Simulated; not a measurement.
## Metals for narrow interconnects: the product ρλ

Plane-wave DFT, PBEsol, scalar-relativistic PAW potentials, cutoff 420 eV, no spin-orbit coupling; no spin polarisation. Relaxed crystals; Boltzmann transport at 300 K with one relaxation time τ for all states, on bands interpolated from the mesh shown (Fermi–Dirac smearing 0.15 eV in the self-consistent run).

| metal | k mesh | σ/τ xx, yy, zz (10²⁰ Ω⁻¹ m⁻¹ s⁻¹) | N(E_F) (states eV⁻¹ nm⁻³, both spins) |
| --- | --- | --- | --- |
| Mo (Im-3m) | 20×20×20 | 15.93, 15.93, 15.93 | 38.1 |
| WC (P-6m2) | 18×18×14 | 2.30, 2.30, 2.14 | 14.6 |
| Rh (Fm-3m) | 20×20×20 | 21.24, 21.24, 21.24 | 91.7 |
| W₃N₄ (Pm-3m) | 8×8×8 | 14.01, 14.01, 14.01 | 45.7 |
| AlRu (Pm-3m) | 14×14×14 | 12.64, 12.64, 12.64 | 60.3 |
| TiSi (Cmmm) | 10×6×10 | 4.94, 4.85, 8.67 | 40.1 |

Get the Fermi velocity and ρλ of each, along its best-conducting axis, without knowing τ.

The trace of σ/τ is e²N(E_F)⟨v²⟩, which gives the root mean square velocity. With ρ = 1/((σ/τ)τ) and λ = vτ the time drops out: ρλ = v/(σ/τ).
| metal | v (10⁵ m/s) | ρλ (10⁻¹⁶ Ω m²) |
| --- | --- | --- |
| Rh (Fm-3m) | 6.59 | 3.1 |
| AlRu (Pm-3m) | 6.26 | 5.0 |
| W₃N₄ (Pm-3m) | 7.58 | 5.4 |
| Mo (Im-3m) | 8.85 | 5.6 |
| TiSi (Cmmm) | 5.36 | 6.2 |
| WC (P-6m2) | 5.37 | 23.3 |

ρλ measures the inverse of the Fermi surface's area in k space (1/(ρλ) = e²S_F/(12π³ħ) for an isotropic metal), not the velocity: slow d electrons on a large surface can match fast s electrons. Copper's value in the literature is about 6.7×10⁻¹⁶ Ω m².

How much resistivity do surfaces and grain boundaries add in a square wire 15 nm wide, with diffuse surfaces, grains as wide as the wire and a reflection coefficient of 0.3?

In the common approximations to Fuchs–Sondheimer and Mayadas–Shatzkes, Δρ = ρλ [3(1 − p)/(4d) + 3R/(2D(1 − R))], with specularity p = 0, R = 0.3, and width d and grain size D both 15 nm, so Δρ = ρλ × 0.93×10⁸ m⁻¹: Rh (Fm-3m) 2.9 μΩ cm, AlRu (Pm-3m) 4.6 μΩ cm, W₃N₄ (Pm-3m) 5.0 μΩ cm, Mo (Im-3m) 5.2 μΩ cm, TiSi (Cmmm) 5.7 μΩ cm, WC (P-6m2) 21.7 μΩ cm. The rise is smallest in Rh (Fm-3m). The wire's resistivity is this plus the bulk value, which needs phonon and disorder scattering and wasn't computed, so a small ρλ is needed but not enough: a wire metal must also be stable, stay ordered and resist electromigration and oxidation. One τ for all states gives, as a rule, a lower ρλ than one λ would, by some tens of per cent where velocities vary over the Fermi surface, which flatters d metals against copper, and the values hang on the mesh; the best axis of an anisotropic metal needs oriented grains, and the mean velocity understates λ along it.

Spin-orbit coupling, left out, matters for the members with heavy elements.

Cost: about 28 core-minutes for the runs cited, on AMD EPYC 9R45 (Zen 5), Intel Xeon 6975P-C (Granite Rapids), AMD EPYC 7R43 (Zen 3) and other processors (shared hosts).